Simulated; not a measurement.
# Al₂Ga₅N₈: nudged elastic band, vacancy jump

All numbers below come from DFT PBE, scalar-relativistic, plane waves, PAW. Cutoff 420 eV, Γ-centred 4×4×4 k-points, Gaussian smearing of 0.05 eV. No spin polarisation.

5 inner image(s), climbing default, force tolerance 0.05 eV/Å, at most 60 iterations, fixed cell. The cell carries a charge of -3 e on a uniform background, with no finite-size correction, so the barrier is rough in so small a cell.

It took 23 min on 4 threads of Arm Neoverse N1, on a shared host, peak memory 2.4 GiB.

Command:
```bash
dft run input.yaml --threads 4 --pin off --max-ram 9216MiB --backend cpu --events-out ev --progress --plain --runs-dir out
```

Input:
```yaml
crystal:
  lattice:
    - [-4.5114331986, 4.5114331986, 0.0]
    - [0.0, 4.5114331986, -4.5114331986]
    - [-4.5114331986, 0.0, -4.5114331986]
  atoms:
    - { symbol: Al, position: [0.4939830696, 0.5060169304, 0.5060169304] }
    - { symbol: Al, position: [0.0060169304, -0.0060169304, -0.0060169304] }
    - { symbol: Ga, position: [0.5, 0.0, 0.0] }
    - { symbol: Ga, position: [0.010250321, -0.010250321, 0.510250321] }
    - { symbol: Ga, position: [0.489749679, 0.510250321, -0.010250321] }
    - { symbol: Ga, position: [0.010250321, 0.510250321, -0.010250321] }
    - { symbol: Ga, position: [0.489749679, -0.010250321, 0.510250321] }
    - { symbol: "N", position: [0.6230084297, 0.1327522291, 0.6212309116] }
    - { symbol: "N", position: [0.1227443117, 0.6400563417, 0.1144550349] }
    - { symbol: "N", position: [0.6144550349, 0.6227443117, 0.6227443117] }
    - { symbol: "N", position: [0.1212309116, 0.1230084297, 0.1230084297] }
    - { symbol: "N", position: [0.1400563417, 0.6227443117, 0.6227443117] }
    - { symbol: "N", position: [0.6327522291, 0.1230084297, 0.1230084297] }
    - { symbol: "N", position: [0.6230084297, 0.6212309116, 0.1327522291] }
    - { symbol: "N", position: [0.1227443117, 0.1144550349, 0.6400563417] }
total_charge: -3
basis:
  ecutwfc: 420
kpoints:
  mp_grid: { grid: [4, 4, 4] }
hamiltonian:
  xc: pbe
scf:
  occupations: { method: gaussian, width: 0.05 }
output:
  forces: true
neb:
  images: 5
  f_tol: 0.05
  max_iterations: 60
  order_check: false
  final_atoms:
    - { symbol: Al, position: [0.4939833698, 0.4939833698, 0.5060166302] }
    - { symbol: Al, position: [0.0060166302, 0.0060166302, -0.0060166302] }
    - { symbol: Ga, position: [0.489749558, 0.010250442, -0.010250442] }
    - { symbol: Ga, position: [0.010250442, -0.510250442, 0.510250442] }
    - { symbol: Ga, position: [0.5, 0.5, 0.0] }
    - { symbol: Ga, position: [0.010250442, 0.489749558, -0.010250442] }
    - { symbol: Ga, position: [0.489749558, 0.010250442, 0.510250442] }
    - { symbol: "N", position: [0.6144550305, 0.1400566239, 0.6227441728] }
    - { symbol: "N", position: [0.1212309469, 0.6327519085, 0.1230085723] }
    - { symbol: "N", position: [0.6230085723, 0.6230085723, 0.6212309469] }
    - { symbol: "N", position: [0.1227441728, 0.1227441728, 0.1144550305] }
    - { symbol: "N", position: [0.1400566239, 0.6144550305, 0.6227441728] }
    - { symbol: "N", position: [0.6327519085, 0.1212309469, 0.1230085723] }
    - { symbol: "N", position: [0.6230085723, 0.6230085723, 0.1327519085] }
    - { symbol: "N", position: [0.1227441728, 0.1227441728, 0.6400566239] }
```

Output (its end):
```
...
    - [-4.5114331986, 0.0, -4.5114331986]
  atoms:
    - { symbol: Al, position: [0.541223332849359, 0.4713307755594, 0.5161150821705385] }
    - { symbol: Al, position: [-0.003586301500850918, 0.022515507214255527, -0.041444662960006505] }
    - { symbol: Ga, position: [0.4972495795773116, -0.008074594771579251, -0.006397002408021617] }
    - { symbol: Ga, position: [-0.03523570727239825, -0.21859047726793374, 0.4724164756167443] }
    - { symbol: Ga, position: [0.4972495901444079, 0.5172220241277306, -0.00639699778517816] }
    - { symbol: Ga, position: [0.021479204137151264, 0.47316854011863124, 0.0321837102729054] }
    - { symbol: Ga, position: [0.43795140022172135, 0.028857879264463093, 0.5043328695769147] }
    - { symbol: N, position: [0.6361806612625287, 0.09999804853377003, 0.6149766887409169] }
    - { symbol: N, position: [0.11909370241690936, 0.6589724823748758, 0.12878843799088502] }
    - { symbol: N, position: [0.6361806568248456, 0.6488446044306841, 0.6149766891402222] }
    - { symbol: N, position: [0.11909370704689885, 0.09314539112731729, 0.12878843169179108] }
    - { symbol: N, position: [0.18684138833490072, 0.5739701081612254, 0.6652183413360504] }
    - { symbol: N, position: [0.618603401487438, 0.13518127805318758, 0.11103406053153686] }
    - { symbol: N, position: [0.6372625852146996, 0.6085975353032838, 0.14554236161225081] }
    - { symbol: N, position: [0.0904127993050774, 0.14486089782068823, 0.6198655145224505] }
```

Self-consistency was reached.

Final band:

| image | s (Å) | ΔE (eV) |
| --- | --- | --- |
| 0 | 0.000 | 0.000 |
| 1 | 0.654 | 0.413 |
| 2 | 1.308 | 1.719 |
| 3 | 1.961 | 2.062 |
| 4 | 2.614 | 1.719 |
| 5 | 3.268 | 0.413 |
| 6 | 3.922 | 0.000 |

Highest image over the start 2.062 eV, over the end 2.062 eV. The order of the saddle wasn't checked, and a path that keeps a symmetry can read too high.

By iteration:

```csv
iteration,largest band force component (eV/Å),highest image (eV)
1,110.314,26.399
2,25.074,6.195
3,14.662,4.064
4,6.549,2.661
5,3.130,2.245
6,1.233,2.104
7,0.310,2.071
8,0.147,2.069
9,0.034,2.062
```

Images of the last band (Å, true forces in eV/Å):

```xyz
15
Lattice="-4.511 4.511 0.000 0.000 4.511 -4.511 -4.511 0.000 -4.511" Properties=species:S:1:pos:R:3:forces:R:3 pbc="T T T" image=0 dE_eV=0.0000
Al   -4.511    4.511   -4.566    0.000    0.000    0.001
Al    0.000    0.000    0.054    0.000    0.000   -0.001
Ga   -2.256    2.256    0.000    0.000    0.000    0.000
Ga   -2.348    0.000   -2.256    0.001    0.000    0.000
Ga   -2.163    4.511   -2.256   -0.001    0.000    0.000
Ga    0.000    2.348   -2.256    0.000   -0.001    0.000
Ga   -4.511    2.163   -2.256    0.000    0.001    0.000
N    -5.613    3.410   -3.402    0.000    0.000    0.000
N    -1.070    3.441   -3.404    0.001    0.001   -0.001
N    -5.582    5.582   -5.619    0.001   -0.001    0.001
N    -1.102    1.102   -1.110    0.000    0.000    0.000
N    -3.441    3.441   -5.619   -0.001    0.001    0.001
N    -3.410    3.410   -1.110    0.000    0.000    0.000
N    -3.410    5.613   -3.402    0.000    0.000    0.000
N    -3.441    1.070   -3.404   -0.001   -0.001   -0.001
15
Lattice="-4.511 4.511 0.000 0.000 4.511 -4.511 -4.511 0.000 -4.511" Properties=species:S:1:pos:R:3:forces:R:3 pbc="T T T" image=1 dE_eV=0.4127
Al   -4.658    4.562   -4.539    0.192   -0.124   -0.030
Al    0.128    0.019    0.088   -0.142   -0.146    0.017
Ga   -2.248    2.242    0.023   -0.009   -0.024    0.013
Ga   -2.287   -0.281   -1.977   -0.500    0.969   -0.940
Ga   -2.173    4.575   -2.303    0.036   -0.076    0.063
Ga   -0.150    2.320   -2.296    0.176    0.044    0.106
Ga   -4.357    2.117   -2.312   -0.188    0.013    0.184
N    -5.609    3.353   -3.327    0.048   -0.018   -0.088
N    -1.088    3.504   -3.469    0.037   -0.095    0.169
N    -5.596    5.675   -5.685    0.060   -0.224    0.111
N    -1.091    1.039   -1.042    0.032    0.060    0.003
N    -3.663    3.363   -5.535    0.337   -0.109    0.079
N    -3.334    3.419   -1.129   -0.064   -0.040    0.044
N    -3.488    5.638   -3.421    0.071   -0.049    0.045
N    -3.244    0.936   -3.301   -0.086   -0.182    0.223
15
Lattice="-4.511 4.511 0.000 0.000 4.511 -4.511 -4.511 0.000 -4.511" Properties=species:S:1:pos:R:3:forces:R:3 pbc="T T T" image=2 dE_eV=1.7191
Al   -4.738    4.588   -4.499    0.048    0.007   -0.034
Al    0.184    0.052    0.104   -0.038   -0.131    0.095
Ga   -2.243    2.226    0.043   -0.049   -0.014    0.019
Ga   -2.088   -0.694   -1.573   -0.256    0.912   -0.857
Ga   -2.188    4.580   -2.304    0.055   -0.042    0.048
Ga   -0.218    2.278   -2.312    0.036    0.030   -0.010
Ga   -4.281    2.087   -2.362   -0.082   -0.075    0.151
N    -5.628    3.335   -3.269    0.045   -0.039   -0.037
N    -1.103    3.518   -3.513    0.024   -0.026    0.131
N    -5.620    5.741   -5.705    0.056   -0.170    0.045
N    -1.104    0.990   -1.017    0.026    0.020    0.013
N    -3.799    3.380   -5.544    0.120   -0.168    0.153
N    -3.309    3.411   -1.122   -0.042   -0.032    0.022
N    -3.516    5.632   -3.414    0.033   -0.036    0.024
N    -3.207    0.983   -3.364    0.023   -0.234    0.237
15
Lattice="-4.511 4.511 0.000 0.000 4.511 -4.511 -4.511 0.000 -4.511" Properties=species:S:1:pos:R:3:forces:R:3 pbc="T T T" image=3 dE_eV=2.0623
Al   -4.770    4.568   -4.455   -0.028    0.025    0.025
Al    0.203    0.085    0.085    0.007    0.003    0.003
Ga   -2.214    2.207    0.065    0.007   -0.012    0.008
Ga   -1.972   -1.145   -1.145    0.034    0.002    0.002
Ga   -2.214    4.577   -2.305    0.007    0.008   -0.012
Ga   -0.242    2.232   -2.280   -0.034   -0.010   -0.010
Ga   -4.251    2.106   -2.405   -0.025    0.019    0.019
N    -5.645    3.321   -3.226    0.006   -0.008    0.006
N    -1.118    3.510   -3.554   -0.012   -0.003    0.002
N    -5.645    5.797   -5.702    0.006    0.006   -0.008
N    -1.118    0.958   -1.001   -0.012    0.002   -0.003
N    -3.844    3.432   -5.591    0.013   -0.001   -0.001
N    -3.292    3.401   -1.111   -0.014   -0.008   -0.008
N    -3.532    5.621   -3.402    0.010   -0.008   -0.008
N    -3.204    1.061   -3.450    0.034   -0.014   -0.014
15
Lattice="-4.511 4.511 0.000 0.000 4.511 -4.511 -4.511 0.000 -4.511" Properties=species:S:1:pos:R:3:forces:R:3 pbc="T T T" image=4 dE_eV=1.7191
Al   -4.738    4.524   -4.435    0.048   -0.034    0.007
Al    0.184    0.104    0.052   -0.038    0.095   -0.131
Ga   -2.188    2.207    0.069    0.055    0.048   -0.042
Ga   -2.088   -1.573   -0.694   -0.256   -0.857    0.912
Ga   -2.243    4.555   -2.285   -0.049    0.019   -0.014
Ga   -0.218    2.200   -2.233    0.036   -0.010    0.030
Ga   -4.281    2.150   -2.424   -0.082    0.151   -0.075
N    -5.620    3.318   -3.282    0.056    0.045   -0.170
N    -1.104    3.495   -3.521    0.026    0.013    0.020
N    -5.628    5.754   -5.688    0.045   -0.037   -0.039
N    -1.103    0.999   -0.993    0.024    0.131   -0.026
N    -3.799    3.479   -5.643    0.120    0.153   -0.168
N    -3.309    3.390   -1.101   -0.042    0.022   -0.032
N    -3.516    5.608   -3.391    0.033    0.024   -0.036
N    -3.207    1.147   -3.528    0.023    0.237   -0.234
15
Lattice="-4.511 4.511 0.000 0.000 4.511 -4.511 -4.511 0.000 -4.511" Properties=species:S:1:pos:R:3:forces:R:3 pbc="T T T" image=5 dE_eV=0.4127
Al   -4.658    4.484   -4.461    0.192   -0.030   -0.124
Al    0.128    0.088    0.019   -0.142    0.017   -0.146
Ga   -2.173    2.208    0.064    0.036    0.063   -0.076
Ga   -2.287   -1.977   -0.281   -0.500   -0.940    0.969
Ga   -2.248    4.534   -2.269   -0.009    0.013   -0.024
Ga   -0.150    2.215   -2.192    0.176    0.106    0.044
Ga   -4.357    2.199   -2.394   -0.188    0.184    0.013
N    -5.596    3.338   -3.348    0.060    0.111   -0.224
N    -1.091    3.469   -3.472    0.032    0.003    0.060
N    -5.609    5.695   -5.669    0.048   -0.088   -0.018
N    -1.088    1.043   -1.008    0.037    0.169   -0.095
N    -3.663    3.488   -5.660    0.337    0.079   -0.109
N    -3.334    3.383   -1.092   -0.064    0.044   -0.040
N    -3.488    5.601   -3.385    0.071    0.045   -0.049
N    -3.244    1.210   -3.576   -0.086    0.223   -0.182
15
Lattice="-4.511 4.511 0.000 0.000 4.511 -4.511 -4.511 0.000 -4.511" Properties=species:S:1:pos:R:3:forces:R:3 pbc="T T T" image=6 dE_eV=0.0000
Al   -4.511    4.457   -4.511    0.000    0.001    0.000
Al    0.000    0.054    0.000    0.000   -0.001    0.000
Ga   -2.163    2.256    0.000   -0.001    0.000    0.000
Ga   -2.348   -2.256    0.000    0.001    0.000    0.000
Ga   -2.256    4.511   -2.256    0.000    0.000    0.000
Ga    0.000    2.256   -2.163    0.000    0.000   -0.001
Ga   -4.511    2.256   -2.348    0.000    0.000    0.001
N    -5.582    3.404   -3.441    0.001    0.001   -0.001
N    -1.102    3.402   -3.410    0.000    0.000    0.000
N    -5.613    5.621   -5.613    0.000    0.000    0.000
N    -1.070    1.108   -1.070    0.001   -0.001    0.001
N    -3.441    3.404   -5.582   -0.001    0.001    0.001
N    -3.410    3.402   -1.102    0.000    0.000    0.000
N    -3.410    5.621   -3.410    0.000    0.000    0.000
N    -3.441    1.108   -3.441   -0.001   -0.001   -0.001
```